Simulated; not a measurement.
CaS (Oldhamite):

```
CELL_PARAMETERS angstrom
0.00000 2.84300 2.84300
2.84300 0.00000 2.84300
2.84300 2.84300 0.00000
ATOMIC_POSITIONS crystal
Ca 0.00000 0.00000 0.00000
S 0.50000 0.50000 0.50000
```

```yaml
Program: an electronic-structure code
Task: single point
Functional: PBE
Potentials_or_basis: built-in PAW
Cutoff: "420 eV (not typed: the program's choice for these potentials)"
k_mesh: 8 × 8 × 8
Occupations: fermi-dirac, width 0.05 eV
Spin: no spin polarisation
```

On this cell: pressure 0.8 GPa; largest force zero by symmetry; band gap on the k mesh 2.35 eV, indirect (least direct gap 3.16 eV).

The same run follows on a disturbed copy (atoms moved at random, drawn with an rms of 0.05 Å):

```
CELL_PARAMETERS angstrom
0.00000 2.84300 2.84300
2.84300 0.00000 2.84300
2.84300 2.84300 0.00000
ATOMIC_POSITIONS crystal
Ca 0.99501 0.00489 0.99739
S 0.51002 0.50189 0.49884
```

Task: What does the disturbed cell give?

Result: The energy moves by +2.7 meV/atom; pressure 0.9 GPa; largest force 0.188 eV/Å; band gap on the k mesh 2.36 eV, indirect (least direct gap 3.17 eV).

Forces on the atoms (eV/Å):
```
Ca  -0.014  0.151  0.110
S    0.014 -0.151 -0.110
```

Stress tensor (GPa, compression positive):
```
 0.78  0.00  0.00
 0.00  0.95 -0.03
 0.00 -0.03  0.87
```

A k mesh can miss the band edges.

Cost: of two timed runs behind this (PBE single point; inputs of 2 atoms), the shorter took 0.79 s of wall time and the longer 6 s, on 2 threads of Arm Neoverse V1. Launch command: `dft run input.yaml --threads 2 --pin off --max-ram 5120MiB --backend cpu --events-out ev --progress --plain --runs-dir out`. The hosts were shared, so the times are rough. The program was a development build.
